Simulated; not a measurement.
## Sensitivity of the gradients in NaH₄ClO₂ to the input

Cell: a COD entry, ions relaxed with PBE at fixed cell.

```cif
data_NaH4ClO2
_symmetry_space_group_name_H-M 'P2_1/c'
_symmetry_Int_Tables_number 14
_cell_length_a 6.3313
_cell_length_b 10.1178
_cell_length_c 6.5029
_cell_angle_alpha 90.000
_cell_angle_beta 114.407
_cell_angle_gamma 90.000
loop_
_atom_site_label
_atom_site_type_symbol
_atom_site_symmetry_multiplicity
_atom_site_Wyckoff_symbol
_atom_site_fract_x
_atom_site_fract_y
_atom_site_fract_z
Na Na 4 e 0.0177 0.1692 0.4508
H5 H 4 e 0.7694 0.4141 0.2192
H9 H 4 e 0.6238 0.3059 0.0557
H13 H 4 e 0.3857 0.5214 0.2539
H17 H 4 e 0.2520 0.4575 0.3851
Cl Cl 4 e 0.2936 0.1194 0.2117
O25 O 4 e 0.7806 0.3231 0.1698
O29 O 4 e 0.2321 0.4884 0.2344
```

One atom of each set is listed.

Reference run. Computed with an electronic-structure code: DFT, PBE, plane waves and PAW, scalar-relativistic, 420 eV cutoff, Γ-centred 4×2×3 k-points, Fermi–Dirac smearing 0.02 eV.

Task: The input is changed as follows: `kpoints.mp_grid.grid`: [4, 2, 3] → [1, 1, 1]; `basis.ecutrho_ratio`: not typed → 9. What happens to V_zz (10²¹ V/m²) and η?

Result: 

```json
{"site": "Na", "V_zz reference": "-0.54", "η reference": "0.55", "V_zz changed": "-0.52", "η changed": "0.72"}
{"site": "H5", "V_zz reference": "3.48", "η reference": "0.13", "V_zz changed": "3.48", "η changed": "0.13"}
{"site": "H9", "V_zz reference": "3.88", "η reference": "0.12", "V_zz changed": "3.87", "η changed": "0.12"}
{"site": "H13", "V_zz reference": "3.56", "η reference": "0.13", "V_zz changed": "3.55", "η changed": "0.13"}
{"site": "H17", "V_zz reference": "3.52", "η reference": "0.13", "V_zz changed": "3.51", "η changed": "0.13"}
{"site": "Cl", "V_zz reference": "1.81", "η reference": "0.68", "V_zz changed": "3.35", "η changed": "0.39"}
{"site": "O25", "V_zz reference": "-14.48", "η reference": "0.77", "V_zz changed": "-14.42", "η changed": "0.76"}
{"site": "O29", "V_zz reference": "-13.95", "η reference": "0.80", "V_zz changed": "-13.32", "η changed": "0.86"}
```

The largest change of V_zz is on Cl, from 1.81 to 3.35. In per cent, |V_zz| changes by -3 on Na, 0 on H, +85 on Cl, -5 to 0 on O (all sites that start above 0.5). Where |V_zz| stays above 0.1, η moves most on Cl, from 0.68 to 0.39. In the changed run the k-mesh is coarser than the standard one, so its values aren't converged ones.

On the reference run: The lattice is static: at room temperature water may turn and average the couplings of its hydrogen.

Run times: of two timed runs behind this (inputs of 32 atoms), the shorter took 10 s of wall time and the longer 3.1 min, on one thread of Arm Neoverse V1. Launch command: `dft run input.yaml --threads 1 --pin off --max-ram 3072MiB --backend cpu --events-out ev --progress --plain --runs-dir out`. The hosts were shared with other jobs. The program was a development build.
